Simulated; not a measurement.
## Calculated ⁴³Ca NMR of the central transition for Ca2ZnAs2H4O10

Cell: a Materials Project structure (computed, not necessarily an observed phase), taken as it stands.

Space group P-1 (No. 2); a = 5.6780, b = 5.9548, c = 7.1303 Å, α = 108.61°, β = 97.23°, γ = 109.64°.

| site | Wyckoff | site symmetry | x | y | z |
| --- | --- | --- | --- | --- | --- |
| Ca | 2i | 1 | 0.1476 | 0.2942 | 0.7630 |
| Zn | 1d | -1 | 0.5000 | 0.0000 | 0.0000 |
| H4 | 2i | 1 | 0.4248 | 0.8423 | 0.3055 |
| H6 | 2i | 1 | 0.6575 | 0.1263 | 0.3957 |
| As | 2i | 1 | 0.1745 | 0.3383 | 0.2475 |
| O10 | 2i | 1 | 0.9043 | 0.2458 | 0.0496 |
| O12 | 2i | 1 | 0.4214 | 0.0446 | 0.7278 |
| O14 | 2i | 1 | 0.2215 | 0.6540 | 0.3860 |
| O16 | 2i | 1 | 0.1411 | 0.1577 | 0.3928 |
| O18 | 2i | 1 | 0.4277 | 0.3480 | 0.1321 |

One atom of each set is listed.

All values are calculated (DFT, r2SCAN, plane waves and PAW, scalar-relativistic, 500 eV cutoff, Γ-centred 5×5×4 k-points, Fermi–Dirac smearing 0.02 eV), not measured.

⁴³Ca has I = 7/2 and Q = -40.80 mb (Pyykkö 2018); at 21.1 T its Larmor frequency is ν₀ = 60.5 MHz. Only the quadrupole interaction is simulated: positions count from each site's isotropic chemical shift, and J coupling is left out, as are shift anisotropy and dipolar coupling, which fast spinning averages.

Simulated pattern of one Ca site (fast magic-angle spinning, Gaussian broadening 0.01 kHz):

offset (kHz), height and a bar:
```
  -0.5065          0 
  -0.4833          5 ##
  -0.4601         15 #####
  -0.4369         16 #####
  -0.4137         17 #####
  -0.3906         18 ######
  -0.3674         20 ######
  -0.3442         22 ######
  -0.3210         24 #######
  -0.2978         27 ########
  -0.2746         47 ##############
  -0.2515         85 ##########################
  -0.2283        100 ##############################
  -0.2051         63 ###################
  -0.1819         49 ###############
  -0.1587         42 #############
  -0.1356         37 ###########
  -0.1124         33 ##########
  -0.0892         30 #########
  -0.0660         28 ########
  -0.0428         26 ########
  -0.0196         25 #######
   0.0035          8 ###
   0.0267          0
```

Q: Which |C_Q| and η does the pattern imply?

A: The pattern spans 0.483 kHz before broadening and its centre of gravity is at -0.219 kHz, which fixes P_Q; the places of the horns and steps fix η. That gives P_Q = 2.28 MHz, |C_Q| = 1.99 MHz and η = 0.97. The sign of C_Q can't be read from the pattern.

At this cell the r2SCAN pressure is -7 GPa, so with r2SCAN the cell would shrink if it were relaxed. The entry's cell may itself be off. The largest force is 1.0 eV/Å, so the atoms aren't at the calculated equilibrium and relaxing them would move these values.

Hardware: 1 thread of AMD EPYC 9R14 (Zen 4) (x86_64; 16 cores open to the job, memory cap 2.5 GiB, no GPU), a shared host with a load of 0.5 a core. Wall time 1.7 min, CPU time 1.7 min, peak memory 1.4 GiB.
